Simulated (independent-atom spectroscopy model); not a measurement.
Simulated for a thin foil from relativistic binary-encounter-Bethe cross sections with tabulated yields, Coster-Kronig feeding and branching; no absorption or detector response. Only a fixed set of main lines is modelled (Kα, Kβ; from Sc Lℓ, Lη, Lα, Lβ1-4,6,15, Lγ1-3; from Gd Mα and Mβ, which are rough), and Siegbahn partners within 80 eV are merged at their weighted mean. Lines under 0.5 % are left out. Conditions: 120 keV beam, spectrum up to 40 keV.

**Question.** Every element of the compound shows at least one peak. Which elements are present, and in what ratio?

| energy (keV) | relative intensity |
| --- | --- |
| 1.293 | 4.3 |
| 1.339 | 1.6 |
| 1.481 | 100.0 |
| 1.482 | 2.8 |
| 1.523 | 0.50 |
| 1.526 | 43.0 |
| 1.542 | 1.0 |
| 1.598 | 5.8 |
| 1.694 | 67.4 |
| 1.752 | 28.9 |
| 1.823 | 4.0 |
| 2.767 | 0.60 |
| 3.133 | 16.0 |
| 3.317 | 6.2 |
| 3.389 | 1.6 |
| 3.528 | 1.6 |
| 3.718 | 0.64 |
| 11.908 | 61.7 |
| 13.290 | 9.4 |
| 13.375 | 36.2 |
| 13.469 | 0.71 |
| 14.958 | 5.6 |
| 15.185 | 0.65 |
| 22.984 | 1.4 |
| 23.174 | 2.7 |
| 26.083 | 0.74 |

In this model the signal per atom, relative to the largest, is 0.989 for the peak at 1.481, 1.00 for the peak at 1.694, 0.951 for the peak at 3.133.

**Answer.** Rb₄CdBr₆. Assignments: 1.293 Br Lℓ, 1.339 Br Lη, 1.481 Br Lα1,2, 1.482 Rb Lℓ, 1.523 Br Lβ6, 1.526 Br Lβ1, 1.542 Rb Lη, 1.598 Br Lβ3,4, 1.694 Rb Lα1,2, 1.752 Rb Lβ1, 1.823 Rb Lβ3,4, 2.767 Cd Lℓ, 3.133 Cd Lα1,2, 3.317 Cd Lβ1, 3.389 Cd Lβ3,4, 3.528 Cd Lβ2,15, 3.718 Cd Lγ1, 11.908 Br Kα1,2, 13.290 Br Kβ1,3, 13.375 Rb Kα1,2, 13.469 Br Kβ2, 14.958 Rb Kβ1,3, 15.185 Rb Kβ2, 22.984 Cd Kα2, 23.174 Cd Kα1, 26.083 Cd Kβ1,3. Intensity over signal per atom gives Br 100.0/0.989 ≈ 100, Rb 67.4/1.00 ≈ 67, Cd 16.0/0.951 ≈ 17, in the ratio 6 : 4 : 1.
